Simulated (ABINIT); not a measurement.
CaF2 (Fluorite):

```
Ca F
1.0
     0.00000    2.73100    2.73100
     2.73100    0.00000    2.73100
     2.73100    2.73100    0.00000
Ca F
1 2
Direct
  0.00000 0.00000 0.00000
  0.75000 0.75000 0.75000
  0.25000 0.25000 0.25000
```

Base run:

```yaml
Program: ABINIT 10.8.3 (patched build)
Functional: rPW86PBE
Potentials_or_basis: JTH PAW PBE v2.0
Cutoff: 626 eV
k_mesh: 8 × 8 × 8
Occupations: fermi-dirac, width 0.05 eV
Spin: no spin polarisation
```

Its results: band gap on the k mesh 7.16 eV, indirect (least direct gap 7.42 eV); pressure 2.8 GPa.

After a change of settings the same cell gave: band gap on the k mesh 7.44 eV, indirect (least direct gap 7.54 eV); pressure 2.0 GPa. Which change was it?
A. functional from rPW86PBE to PBE; k mesh from 8 × 8 × 8 to 3 × 3 × 3
B. functional from rPW86PBE to PBEsol; potentials or basis from JTH PAW PBE v2.0 to PseudoDojo NC SR PBEsol v0.4 stringent; cutoff from 626 eV to 1143 eV
C. functional from rPW86PBE to PBEsol; potentials or basis from JTH PAW PBE v2.0 to PseudoDojo NC SR PBEsol v0.4.1 standard; cutoff from 626 eV to 1143 eV
D. functional from rPW86PBE to revPBE

A.

Caveats: some runs use coarse meshes; the PAW data sets were made with another functional, which shifts forces and pressure a little (some runs); an odd mesh through Γ misses points on the zone boundary, where band edges often lie (some runs).

Time and hardware: 6 timed runs behind this (inputs of 3 atoms) needed 5.9 s to 3 min of wall time each (median 64 s), on one thread of Arm Neoverse V2. Among them: PBE single point, 5.9 s; rPW86PBE band structure, 56 s; revPBE band structure, 67 s; PBEsol band structure (2 runs), 2.7 to 3 min each. Launch command: `abinit run.abi > log 2>&1`. This isn't a like-for-like benchmark. The hosts were shared with other jobs, which can slow a run.
